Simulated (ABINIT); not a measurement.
The system is CaF2 (Fluorite).

```
CELL_PARAMETERS angstrom
0.00000 2.73100 2.73100
2.73100 0.00000 2.73100
2.73100 2.73100 0.00000
ATOMIC_POSITIONS crystal
Ca 0.00000 0.00000 0.00000
F 0.75000 0.75000 0.75000
F 0.25000 0.25000 0.25000
```

Program: ABINIT 10.8.3 (patched build). Alike in all runs: task single point; level HSE06; potentials or basis SG15 NC PBE v1.2; no spin polarisation; cell as given; k mesh 3 × 3 × 3; cutoff (eV) 952; smearing fermi-dirac 0.05 eV; the mesh is coarse, so values aren't converged.

Question: Order these runs on this cell by their band gap on the k mesh, lowest first.
A. share of exact exchange 0.5
B. share of exact exchange 0.15
C. share of exact exchange 0.25
D. share of exact exchange 0.05
E. share of exact exchange 0.35

Answer: D (7.84 eV), B (8.65 eV), C (9.47 eV), E (10.30 eV), A (11.57 eV).

Caveats: all runs use coarse meshes; exact exchange is summed on a coarse mesh, which widens gaps by tenths of an eV; Libxc's HSE differs a little from that of other programs; an odd mesh through Γ misses points on the zone boundary, where band edges often lie.

Time and hardware: 5 timed runs behind this (HSE06 single point; inputs of 3 atoms) took 4.1 to 12 min of wall time each (median 7 min), on 4 MPI ranks of Arm Neoverse V1. Launch command: `mpirun --bind-to none -np 4 abinit run.abi > log 2>&1`. The hosts were shared with other jobs, which can slow a run.
